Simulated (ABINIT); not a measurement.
## LiTiTe2: single point with PBE

Crystal: LiTiTe2.

```xyz
4
Lattice="4.0021 0.0000 0.0000 -2.0011 3.4660 0.0000 0.0000 0.0000 6.8785" Properties=species:S:1:pos:R:3 pbc="T T T"
Te    2.0011    1.1553    5.2371
Te    0.0000    2.3106    1.6415
Ti    0.0000    0.0000    0.0000
Li    0.0000    0.0000    3.4393
```

The cell comes from a database or a generator and needn't be the stable form of this composition.

```
Program             : ABINIT 10.8.3 (patched build)
Task                : single point
Functional          : PBE
Potentials or basis : JTH PAW PBE v2.0
Cutoff              : 408 eV
k mesh              : 8 × 8 × 4
Occupations         : fermi-dirac, width 0.05 eV
Spin                : no spin polarisation
```

| Quantity | Value |
| --- | --- |
| Pressure | -0.7 GPa |
| Largest force | 0.043 eV/Å |
| Band gap on the k mesh | none (metal or under the smearing width) |
| Valence electrons inside the program's atomic spheres | Te 3.19; Ti 10.04; Li 2.05 |

Forces on the atoms (eV/Å):
```
Te   0.000  0.000 -0.043
Te   0.000  0.000  0.043
Ti   0.000  0.000  0.000
Li   0.000  0.000  0.000
```

Stress tensor (GPa, compression positive):
```
-1.17  0.00  0.00
 0.00 -1.17  0.00
 0.00  0.00  0.11
```

Levels at points of the mesh, in eV from the Fermi level:
| k point | band 11 | band 12 | band 13 | band 14 | band 15 | band 16 |
| --- | --- | --- | --- | --- | --- | --- |
| (0.00, 0.00, 0.00) | -0.81 | -0.33 | -0.33 | 0.01 | 0.01 | 0.08 |
| (0.50, 0.00, 0.00) | -2.93 | -2.37 | -2.15 | -0.33 | 0.60 | 0.83 |
| (0.00, 0.00, 0.50) | -2.35 | -0.42 | -0.42 | -0.01 | -0.01 | 0.47 |
| (0.50, 0.00, 0.50) | -2.63 | -1.99 | -1.74 | -0.59 | 0.60 | 0.82 |

Wall time 61 s on 1 thread of Arm Neoverse V1 (shared host), peak memory 0.14 GiB.

Spin-orbit coupling is left out, which matters for the levels of Te.
